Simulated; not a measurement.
Coordination and ¹⁴N quadrupole coupling in Li3BN2

Cell: a Materials Project structure (computed, not necessarily an observed phase), atoms as given.

Space group P2_1/c (No. 14); a = 5.0948, b = 7.0189, c = 6.7002 Å, β = 112.90°.

| site | Wyckoff | site symmetry | x | y | z |
| --- | --- | --- | --- | --- | --- |
| Li1 | 4e | 1 | 0.7502 | 0.5172 | 0.5018 |
| Li5 | 4e | 1 | 0.7484 | 0.9877 | 0.6236 |
| Li9 | 4e | 1 | 0.2569 | 0.7912 | 0.6872 |
| B | 4e | 1 | 0.7852 | 0.6800 | 0.8238 |
| N17 | 4e | 1 | 0.5649 | 0.5612 | 0.7812 |
| N21 | 4e | 1 | 0.0071 | 0.7963 | 0.8661 |

One atom of each set is listed.

Method: Kohn–Sham DFT, r2SCAN, plane waves and PAW, scalar-relativistic, 500 eV cutoff, Γ-centred 6×4×5 k-points, Fermi–Dirac smearing 0.02 eV.

Q(¹⁴N) = 20.44 mb.

Q: Order the N environments from the weakest to the strongest quadrupole coupling.
A. N21: 1 B at 1.33 Å, 4 Li at 1.97–2.12 Å; also 4 Li at 2.28–3.23 Å
B. N17: 1 B at 1.34 Å, 5 Li at 2.00–2.17 Å; also 3 Li at 2.42–3.34 Å

A: B (0.356 MHz, η = 0.94), A (0.502 MHz, η = 0.99).

Like point charges on the first shell alone (each adding as 1/d³) would give the same order.

Time and hardware: the run behind this (24 atoms in its input) needed 52 s on one thread of Intel Xeon 6975P-C (Granite Rapids). The command was `dft run input.yaml --threads 1 --pin off --max-ram 2560MiB --backend cpu --events-out ev --progress --plain --runs-dir out`. The host was shared with other jobs. The program was a development build.
